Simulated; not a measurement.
# Pb (C2/m): notebook

The runs below take Pb through single point, equation of state, with LDA.

All numbers are computed with an electronic-structure code; they aren't measurements. Logs are shortened: lines on timing, memory, paths and dates and some standing lists are left out, and cuts for length are marked.

## 1. Starting point

It takes space group C2/m (No. 12, monoclinic). The conventional cell has a = 6.077 Å, b = 3.501 Å, c = 6.452 Å, α = 90.00°, β = 109.14°, γ = 90.00°. Pb (site symmetry m) has 10 Pb at 3.34 to 3.51 Å as nearest neighbours.

This isn't the form of Pb at room conditions, which is fcc.

## 2. Single point, LDA, 30.47 Å³/atom (volume scaled by 0.94)

input.yaml

```yaml
crystal:
  lattice:
    - [2.9765770244, -1.7145891186, 0.0]
    - [2.9765770244, 1.7145891186, 0.0]
    - [-2.0722778132, 0.0, 5.9707976096]
  atoms:
    - { symbol: Pb, position: [0.90850841, 0.90850841, 0.7262922] }
    - { symbol: Pb, position: [0.09149159, 0.09149159, 0.2737078] }
hamiltonian:
  xc: lda
  pseudopotentials: { kind: paw }
kpoints:
  mp_grid: { grid: [9, 9, 5] }
scf:
  occupations: { method: fermi_dirac, width: 0.05 }
output:
  forces: true
  stress: true
  eigenvalues: true
```

Potentials or basis: built-in PAW.

Run with:

```bash
> dft run input.yaml --threads 2 --pin off --max-ram 5632MiB --backend cpu --events-out ev --progress --plain --runs-dir out
```

Log:

```text
Warning: RAYON_NUM_THREADS=2 ignored (pool sized by the plan → 2); use --threads N
Engine: dft, x86_64-unknown-linux-gnu
Pseudopotentials: kind: paw
Pseudopotential: Pb, paw, valence charge 14, recommended cutoff 420 eV (normal), Pb.paw
Functional definition: SPW92
  exchange = slater_x
  correlation = pw_c
Crystal: 2 atoms, lattice volume = 60.945 Å³
Basis set: ecut = 420 eV, 1195 PW (Γ)
Bands: 18, of which v1, the nominal top of the filled ones, is band 14 counted from 1 (13 counted from 0)
Symmetry: 4 space group operations
Space group: C2/m (ITA 12), of the structure as read, at distance tolerance 3.9e-5 Å
k-points: 115 of 405
Non-local potential: Pb, projectors of the file, l = 0: 2, l = 1: 2, l = 2: 2, l = 3: 2
PAW form: soft (Blöchl's): semilocal exchange-correlation on the pseudo side does not see the compensation charge
PAW frozen core: Pb, regenerated for the run's functional, and the local potential with it (the file was generated under x = pbe(κ = 0.804, μ = 0.2195149727645171), c = pbe(β = 0.06672455060314922))
PAW one-centre angular grid: Pb, 590 points (default); XC on 64 Gauss nodes
Initial density: superposition of atomic densities (neutral atoms: chi_scale 0, normalization atom), corrected by the library's trained network
Initial wavefunctions: pseudopotential atomic-orbital guess
Functional: x = slater, c = lda
SCF iter   1: F=—  HF=-23204.596514 eV  |F-HF|=—  |Δ(HF+E_count)|=         —  Δρ=4.60e-3  dr2=7.41e-3  ethr=1.77e-3  ⟨swp⟩=6.3  Hψ=10410  notcnv=0
preconditioner: auto → Kerker (q_TF=auto, 2.397 Å⁻¹)  [metal: Δε(μ)=0.010 eV  Ē_g=16.837 eV  σ=0.050 eV  W_gap=0.05  n_scr=16 (ndim 8)  ℏωp=25.2 eV  f_vac=0.000  D(μ)=0.95/eV (n_scr^D=2)]
SCF iter   2: F=—  HF=-23204.592730 eV  |F-HF|=—  |Δ(HF+E_count)|=   3.78e-3  Δρ=2.62e-3  dr2=2.53e-3  ethr=2.65e-5  ⟨swp⟩=1.9  Hψ=3501  notcnv=0  defer=1
SCF iter   3: F=—  HF=-23204.591904 eV  |F-HF|=—  |Δ(HF+E_count)|=   8.26e-4  Δρ=5.12e-4  dr2=1.44e-4  ethr=9.03e-6  ⟨swp⟩=2.0  Hψ=3434  notcnv=0  defer=1
SCF iter   4: F=—  HF=-23204.591880 eV  |F-HF|=—  |Δ(HF+E_count)|=   2.40e-5  Δρ=2.25e-4  dr2=3.09e-5  ethr=5.16e-7  ⟨swp⟩=2.0  Hψ=3641  notcnv=0  defer=1
SCF iter   5: F=—  HF=-23204.591869 eV  |F-HF|=—  |Δ(HF+E_count)|=   1.07e-5  Δρ=8.90e-5  dr2=6.06e-6  ethr=1.10e-7  ⟨swp⟩=2.0  Hψ=3659  notcnv=0  defer=1
SCF iter   6: F=—  HF=-23204.591868 eV  |F-HF|=—  |Δ(HF+E_count)|=   1.44e-6  Δρ=3.04e-5  dr2=6.75e-7  ethr=2.16e-8  ⟨swp⟩=1.8  Hψ=2256  notcnv=0  defer=1
SCF iter   7: F=-23204.591867 eV  HF=-23204.591867 eV  |F-HF|=3.78e-8  |Δ(HF+E_count)|=   2.06e-7  Δρ=6.86e-6  dr2=4.40e-8  ethr=3.57e-10  ⟨swp⟩=4.4  Hψ=9556  notcnv=0
SCF 1 converged in 7 iterations: F = -23204.591867 eV  dr2 = 4.40e-8
SCF converged after 7 iterations
Free energy (F): -23204.591867 eV
Harris-Foulkes:  -23204.591867 eV  (|F-HF|=3.78e-8)
Internal energy: -23204.584219 eV  (E = F + TS)
E sigma→0 (E₀):  -23204.588043 eV
Entropy (-TS):   -0.007648 eV (-3.824 meV/atom)
Fermi energy:    10.444882 eV
--- Per-component energies (eV) ---
  E_band       = -85.262148
  E_kinetic    = 580.332228
  E_local      = -2106.118957  (includes V_loc(G=0)·N_el)
  E_nonlocal   = 707.355485
  E_hartree    = 837.448313
  E_xc         = -438.804596
  E_vxc        = -267.754588  (∫ρ·V_xc dr)
  E_paw        = -20205.497612  (= ΣΔE_a)
  E_vpaw       = -673.978332  (= ΣTr[D̂ρ^β])
  E_aug_tail   = 0.000091  (compensation charges beyond the density's cutoff)
  E_ewald      = -2579.143745
  E_core_change = -0.155427  (= ΣΔE_core)
  E_smearing   = -0.007648  (= −TS)
  E_closure    = -0.000000  (closes the sum)
  Σ components = -23204.591867   (vs F -23204.591867, Δ=0.00e0)
--- Forces (eV/Å), atoms counted from 1 ---
  atom   1  Pb     0.02877575    -0.00000000    -0.06228315
  atom   2  Pb    -0.02877575     0.00000000     0.06228315
  max |Σ_I F_I| component: 3.47e-18 eV/Å
--- Stress (GPa, compression-positive) ---
       -0.717417      -0.000000       0.027810
       -0.000000      -0.626171      -0.000000
        0.027810      -0.000000      -0.736060
  P = ⅓ Tr σ = -0.6932 GPa (-6.932 kbar)
--- Band table (eV; the first three rows and the last of 115) ---
  k-point 0: bands = ["-6.6232", "-6.4803", "-6.4789", "-6.4756", "-6.4740", "-6.4683", "-6.3140", "-6.3034", "-6.2622", "-6.2525", "-1.4423", "1.9337", "6.2001", "17.0101", "17.2608", "17.3172", "17.3517", "17.4751"]
  k-point 1: bands = ["-6.6370", "-6.4873", "-6.4832", "-6.4731", "-6.4694", "-6.4497", "-6.3420", "-6.3331", "-6.2286", "-6.2207", "-1.2894", "1.3472", "7.1866", "15.0317", "16.7476", "16.7705", "17.9749", "18.0804"]
  k-point 2: bands = ["-6.6545", "-6.4878", "-6.4841", "-6.4792", "-6.4755", "-6.4217", "-6.3653", "-6.3551", "-6.1984", "-6.1893", "-0.9004", "0.4479", "9.3131", "12.1616", "16.4066", "16.4512", "18.4246", "18.5771"]
  k-point 114: bands = ["-6.6149", "-6.5727", "-6.5192", "-6.4942", "-6.4215", "-6.3022", "-6.2688", "-6.2032", "-6.1767", "-6.1260", "2.1653", "3.8888", "6.8472", "8.2562", "10.6357", "12.1277", "13.4211", "14.3147"]
```

Run time: 6 s. Hardware: 2 threads of Intel Xeon at 2.50GHz (Skylake/Cascade Lake), shared host; peak memory 0.41 GiB.

Results:

| Item | Value |
| --- | --- |
| Free energy | -23204.5919 eV |
| Pressure | -0.7 GPa |
| Largest force | 0.069 eV/Å |
| Band gap on the k mesh | none (metal or under the smearing width) |

Caveat: the PAW data sets come from PBE, with cores solved anew for the run's functional, which leaves a small shift of forces and pressure.

## 3. Single point, LDA, 31.12 Å³/atom (volume scaled by 0.96)

input.yaml, as its differences from that of step 2:

```diff
@@ -2,5 +2,5 @@
   lattice:
-    - [2.9765770244, -1.7145891186, 0.0]
-    - [2.9765770244, 1.7145891186, 0.0]
-    - [-2.0722778132, 0.0, 5.9707976096]
+    - [2.997539525, -1.7266640877, 0.0]
+    - [2.997539525, 1.7266640877, 0.0]
+    - [-2.0868717998, 0.0, 6.0128468655]
   atoms:
```

Potentials or basis: built-in PAW.

Run with:

```bash
> dft run input.yaml --threads 2 --pin off --max-ram 5632MiB --backend cpu --events-out ev --progress --plain --runs-dir out
```

Run time: 6 s. Hardware: 2 threads of Intel Xeon at 2.50GHz (Skylake/Cascade Lake), shared host; peak memory 0.41 GiB.

The run converged. Its results:

| Quantity | Value |
| --- | --- |
| Free energy | -23204.5824 eV |
| Pressure | -1.6 GPa |
| Largest force | 0.107 eV/Å |
| Band gap on the k mesh | none (metal or under the smearing width) |

Caveat: the PAW data sets come from PBE, with cores solved anew for the run's functional, which leaves a small shift of forces and pressure.

## 4. Single point, LDA, 31.77 Å³/atom (volume scaled by 0.98)

input.yaml, as its differences from that of step 3:

```diff
@@ -2,5 +2,5 @@
   lattice:
-    - [2.997539525, -1.7266640877, 0.0]
-    - [2.997539525, 1.7266640877, 0.0]
-    - [-2.0868717998, 0.0, 6.0128468655]
+    - [3.0182128647, -1.7385724922, 0.0]
+    - [3.0182128647, 1.7385724922, 0.0]
+    - [-2.1012644739, 0.0, 6.0543160853]
   atoms:
@@ -19 +19,5 @@
   eigenvalues: true
+  write_density: true
+  write_potential: true
+  elf: true
+  volumetric_format: npy
```

Run with:

```bash
> dft run input.yaml --threads 2 --pin off --max-ram 5632MiB --backend cpu --events-out ev --progress --plain --runs-dir out
```

It took 8.2 s on 2 threads of Intel Xeon at 2.50GHz (Skylake/Cascade Lake), shared host; peak memory 0.42 GiB.

The run converged. Its results:

| Quantity | Value |
| --- | --- |
| Free energy | -23204.5658 eV |
| Pressure | -2.5 GPa |
| Largest force | 0.143 eV/Å |
| Band gap on the k mesh | none (metal or under the smearing width) |

Caveat: the PAW data sets come from PBE, with cores solved anew for the run's functional, which leaves a small shift of forces and pressure.

## 5. Single point, LDA, 32.42 Å³/atom

input.yaml, as its differences from that of step 4:

```diff
@@ -2,5 +2,5 @@
   lattice:
-    - [3.0182128647, -1.7385724922, 0.0]
-    - [3.0182128647, 1.7385724922, 0.0]
-    - [-2.1012644739, 0.0, 6.0543160853]
+    - [3.0386068135, -1.75031996, 0.0]
+    - [3.0386068135, 1.75031996, 0.0]
+    - [-2.1154626375, 0.0, 6.0952248674]
   atoms:
```

Run with:

```bash
> dft run input.yaml --threads 2 --pin off --max-ram 5632MiB --backend cpu --events-out ev --progress --plain --runs-dir out
```

It took 8.2 s on 2 threads of Intel Xeon at 2.50GHz (Skylake/Cascade Lake), shared host; peak memory 0.42 GiB.

Results (log left out):

```
Free energy            : -23204.5429 eV
Pressure               : -3.2 GPa
Largest force          : 0.177 eV/Å
Band gap on the k mesh : none (metal or under the smearing width)
```

Caveat: the PAW data sets come from PBE, with cores solved anew for the run's functional, which leaves a small shift of forces and pressure.

## 6. Single point, LDA, 33.07 Å³/atom (volume scaled by 1.02)

input.yaml

```yaml
crystal:
  lattice:
    - [3.0587306239, -1.7619118207, 0.0]
    - [3.0587306239, 1.7619118207, 0.0]
    - [-2.1294727321, 0.0, 6.1355917714]
  atoms:
    - { symbol: Pb, position: [0.90850841, 0.90850841, 0.7262922] }
    - { symbol: Pb, position: [0.09149159, 0.09149159, 0.2737078] }
hamiltonian:
  xc: lda
  pseudopotentials: { kind: paw }
kpoints:
  mp_grid: { grid: [9, 9, 5] }
scf:
  occupations: { method: fermi_dirac, width: 0.05 }
output:
  forces: true
  stress: true
  eigenvalues: true
```

Potentials or basis: built-in PAW.

Run with:

```bash
> dft run input.yaml --threads 2 --pin off --max-ram 5632MiB --backend cpu --events-out ev --progress --plain --runs-dir out
```

Wall time 6.5 s (2 threads of Intel Xeon at 2.50GHz (Skylake/Cascade Lake), shared host); peak memory 0.41 GiB.

The run converged. Its results:

```yaml
Free_energy: -23204.5145 eV
Pressure: -3.8 GPa
Largest_force: 0.208 eV/Å
Band_gap_on_the_k_mesh: none (metal or under the smearing width)
```

Caveat: the PAW data sets come from PBE, with cores solved anew for the run's functional, which leaves a small shift of forces and pressure.

## 7. Single point, LDA, 33.71 Å³/atom (volume scaled by 1.04)

input.yaml, as its differences from that of step 6:

```diff
@@ -2,5 +2,5 @@
   lattice:
-    - [3.0587306239, -1.7619118207, 0.0]
-    - [3.0587306239, 1.7619118207, 0.0]
-    - [-2.1294727321, 0.0, 6.1355917714]
+    - [3.0785930676, -1.7733531272, 0.0]
+    - [3.0785930676, 1.7733531272, 0.0]
+    - [-2.1433008646, 0.0, 6.1754343928]
   atoms:
@@ -19 +19,5 @@
   eigenvalues: true
+  write_density: true
+  write_potential: true
+  elf: true
+  volumetric_format: npy
```

Run with:

```bash
> dft run input.yaml --threads 2 --pin off --max-ram 5632MiB --backend cpu --events-out ev --progress --plain --runs-dir out
```

It took 8.7 s on 2 threads of Intel Xeon at 2.50GHz (Skylake/Cascade Lake), shared host; peak memory 0.42 GiB.

The run converged. Its results:

```yaml
Free_energy: -23204.4812 eV
Pressure: -4.4 GPa
Largest_force: 0.237 eV/Å
Band_gap_on_the_k_mesh: none (metal or under the smearing width)
```

Caveat: the PAW data sets come from PBE, with cores solved anew for the run's functional, which leaves a small shift of forces and pressure.

## 8. Single point, LDA, 34.36 Å³/atom (volume scaled by 1.06)

input.yaml, as its differences from that of step 7:

```diff
@@ -2,5 +2,5 @@
   lattice:
-    - [3.0785930676, -1.7733531272, 0.0]
-    - [3.0785930676, 1.7733531272, 0.0]
-    - [-2.1433008646, 0.0, 6.1754343928]
+    - [3.0982024693, -1.7846486746, 0.0]
+    - [3.0982024693, 1.7846486746, 0.0]
+    - [-2.1569528306, 0.0, 6.2147694303]
   atoms:
```

Run with:

```bash
> dft run input.yaml --threads 2 --pin off --max-ram 5632MiB --backend cpu --events-out ev --progress --plain --runs-dir out
```

Wall time 9.1 s (2 threads of Intel Xeon at 2.50GHz (Skylake/Cascade Lake), shared host); peak memory 0.42 GiB.

Results (log left out):

* Free energy: -23204.4436 eV
* Pressure: -4.9 GPa
* Largest force: 0.263 eV/Å
* Band gap on the k mesh: none (metal or under the smearing width)

Caveat: the PAW data sets come from PBE, with cores solved anew for the run's functional, which leaves a small shift of forces and pressure.

## 9. Equation of state, LDA

Potentials or basis: built-in PAW.

No new run: the results of the series are fitted here.

Results:

| Property | Result |
| --- | --- |
| Equilibrium volume | 30.04 Å³/atom (rough: see the caveat) |
| Bulk modulus at fixed shape and positions | 50 GPa (rough) |

Energy against volume, from the lowest point:
| volume (Å³/atom) | energy (meV/atom) |
| --- | --- |
| 30.473 | 0.00 |
| 31.121 | 4.74 |
| 31.769 | 13.04 |
| 32.418 | 24.48 |
| 33.066 | 38.69 |
| 33.714 | 55.33 |
| 34.363 | 74.11 |

Caveat: the minimum lies near or beyond the end of the volumes run; the cell was scaled at fixed shape and fractional positions, which overstates the stiffness of a crystal with free parameters, most of all of layers and chains. The run has no spin-orbit coupling, so splittings on Pb are missing.
